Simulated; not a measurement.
How much do the gradients of LiNbZnO4 depend on the method?

Cell: an entry of the Crystallography Open Database (COD), ions relaxed with PBE at fixed cell.

```
Li Nb Zn O
1.0
     6.08040    0.00000    0.00000
     0.00000    6.08040    0.00000
     0.00000    0.00000    8.39880
Li Nb Zn O
4 4 4 16
Direct
  0.21788 0.00000 0.25000
  0.00000 0.21788 0.00000
  0.78212 0.00000 0.75000
  0.00000 0.78212 0.50000
  0.50000 0.21328 0.00000
  0.78672 0.50000 0.75000
  0.50000 0.78672 0.50000
  0.21328 0.50000 0.25000
  0.25809 0.25809 0.62500
  0.74191 0.25809 0.37500
  0.74191 0.74191 0.12500
  0.25809 0.74191 0.87500
  0.26194 0.01712 0.99795
  0.98288 0.26194 0.74795
  0.73806 0.98288 0.49795
  0.01712 0.73806 0.24795
  0.26194 0.98288 0.50205
  0.98288 0.73806 0.75205
  0.73806 0.01712 0.00205
  0.01712 0.26194 0.25205
  0.26508 0.48179 0.01616
  0.51821 0.26508 0.76616
  0.73492 0.51821 0.51616
  0.48179 0.73492 0.26616
  0.26508 0.51821 0.48384
  0.51821 0.73492 0.73384
  0.73492 0.48179 0.98384
  0.48179 0.26508 0.23384
```

Atom numbers follow the list; atoms alike are taken as one site, whose name carries the number of the first.

First run. Level of theory: DFT, PBE, plane waves and PAW, scalar-relativistic, 420 eV cutoff, Γ-centred 4×4×3 k-points, Fermi–Dirac smearing 0.02 eV.

```
site  atom  V_zz (10²¹ V/m²)     η
  Li     1             0.056  0.75
  Nb     5              2.77  0.99
  Zn     9              0.69  0.62
 O13    13              4.20  0.52
 O21    21              4.10  0.27
```

Second run. The same atoms and settings, except that the functional is r2SCAN and the cutoff is 500 eV.

Q: What does the second run give?

A: 

```
site  atom   V_zz     η  change of V_zz
  Li     1  0.059  0.66            0.00
  Nb     5  -2.95  0.99               –
  Zn     9   0.69  0.56            0.00
 O13    13   3.98  0.51           -0.22
 O21    21   3.88  0.33           -0.22
```

The largest change of V_zz along a kept axis is on O13, from 4.20 to 3.98. In per cent, |V_zz| changes by +1 on Zn, -5 on O (all sites that start above 0.5, bar those whose gradient vanishes or changes sign or whose main axis turns by over 40°). On Nb the largest principal value lies along another axis in the second run, so the two V_zz can't be compared directly.

Without spin–orbit coupling (the program notes it for Nb) the gradients can shift by some per cent, and by up to a factor of two, as the program warns.
For the first run: With these PAW files V_zz is typically within 2 to 3 % of all-electron values, but misses above 10 % occur on Li.
For the second run: With these PAW files V_zz is typically within 2 to 3 % of all-electron values, but misses above 10 % occur on Li, Zn.

Time and hardware: of two timed runs behind this (inputs of 28 atoms), the shorter needed 85 s of wall time and the longer 2.6 min, on one thread of Intel Xeon 6975P-C (Granite Rapids). Launch command: `dft run input.yaml --threads 1 --pin off --max-ram 3072MiB --backend cpu --events-out ev --progress --plain --runs-dir out`. The hosts were shared, and the program was a development build.
